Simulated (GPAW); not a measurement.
Runs of GPAW 26.7.0 on TiAl3. Symmetry: Pmm2, No. 25, orthorhombic system. The conventional cell has a = 2.840 Å, b = 4.681 Å, c = 4.901 Å, α = 90.00°, β = 90.00°, γ = 90.00°. Ti (site symmetry mm2) has 10 Al at 2.83 to 2.85 Å and 2 Ti at 2.84 Å as nearest neighbours. Al (site symmetry mm2) has 10 Al at 2.81 to 2.86 Å and 2 Ti at 2.85 Å as nearest neighbours. Around Al (site symmetry mm2) lie 8 Al at 2.81 to 2.86 Å and 4 Ti at 2.85 Å. Al (site symmetry mm2) has 4 Ti at 2.83 to 2.84 Å and 8 Al at 2.84 to 2.86 Å as nearest neighbours. The cell comes from a database or a generator and needn't be the stable form of this composition.

| task | level | potentials or basis | cell | k mesh | band path | band points | optimizer | fmax | max steps | gap on the mesh (eV) | pressure (GPa) | V0 of scaled cells (Å³/atom) | relaxed volume (Å³/atom) | B0 (GPa) | largest force (eV/Å) |
| --- | --- | --- | --- | --- | --- | --- | --- | --- | --- | --- | --- | --- | --- | --- | --- |
| band structure | LDA | the program's PAW data sets (release 1.2.1) made for this functional, pw | as given | 8 × 5 × 5 | GXSYGZURTZ,YT,UX,SR | 80 | - | - | - | - | -5.0 | - | - | - | (b) |
| relaxation of cell and atoms | PBEsol+D3 | PAW data sets generated in the run's folder for this functional, pw | relaxed | 7 × 4 × 4 | - | - | BFGS | 0.02 eV/Å | 60 | none | 0.1 | - | 15.47 | - | 0.02 |
| relaxation of cell and atoms | PBEsol | PAW data sets generated in the run's folder for this functional, pw | relaxed | 7 × 4 × 4 | - | - | BFGS | 0.02 eV/Å | 60 | none | 0.1 | - | 15.87 | - | 0.02 |
| single point | PBEsol | PAW data sets generated in the run's folder for this functional, pw | as given | 9 × 6 × 6 | - | - | - | - | - | none | -2.4 | - | - | - | 0.04 |
| relaxation of cell and atoms | PBEsol+D3(BJ)+ATM | PAW data sets generated in the run's folder for this functional, pw | relaxed | 7 × 4 × 4 | - | - | BFGS | 0.02 eV/Å | 60 | none | 0.1 | - | 15.35 | - | 0.02 |
| band structure | PBEsol | PAW data sets generated in the run's folder for this functional, pw | as given | 8 × 5 × 5 | GXSYGZURTZ,YT,UX,SR | 80 | - | - | - | - | (d) | - | - | - | 0.03 |
| relaxation of cell and atoms | PBEsol+D4 | PAW data sets generated in the run's folder for this functional, pw | relaxed | 7 × 4 × 4 | - | - | BFGS | 0.02 eV/Å | 60 | none | 0.1 | - | 15.60 | - | 0.02 |
| equation of state | PBEsol | PAW data sets generated in the run's folder for this functional, pw | as given | 9 × 6 × 6 | - | - | - | - | - | - | - | 15.95 | - | (c) | - |
| relaxation of cell and atoms | PBEsol+D3(BJ) | PAW data sets generated in the run's folder for this functional, pw | relaxed | 7 × 4 × 4 | - | - | BFGS | 0.02 eV/Å | 60 | none | 0.1 | - | 15.27 | - | 0.02 |
| equation of state | LDA | the program's PAW data sets (release 1.2.1) made for this functional, pw | as given | 8 × 5 × 5 | - | - | - | - | - | - | - | 15.53 | - | (a) | - |

Alike in all rows: no spin polarisation; cutoff (eV) 600; smearing fermi-dirac 0.05 eV.

Problem. Fill in the values left out.

Solution. (a) 109; (b) 0.08; (c) 105; (d) -2.3.

Caveats: the real-space grid changes only in steps as the cell moves (some runs); pairwise dispersion overbinds metals, which lowers pressure and volume (some runs); the cell was scaled at fixed shape and fractional positions, which overstates the stiffness of a crystal with free parameters, most of all of layers and chains (some runs).

A k mesh can miss the band edges.

A gap of «none» marks a metal or a gap under the smearing width.

Not every run made on this cell is shown here.

Run times: 10 timed runs behind this (inputs of 4 atoms) needed 74 s to 7.8 min of wall time each (median 4.6 min), on one thread of Arm Neoverse V1 or Arm Neoverse V2. Among them: PBEsol single point, 74 s; LDA band structure, 90 s; PBEsol cell relaxation, 4.5 min; LDA equation of state, 4.6 min; PBEsol+D3 cell relaxation, 4.7 min; PBEsol equation of state, 7.8 min. This isn't a like-for-like benchmark. The hosts were shared, so the times are rough.
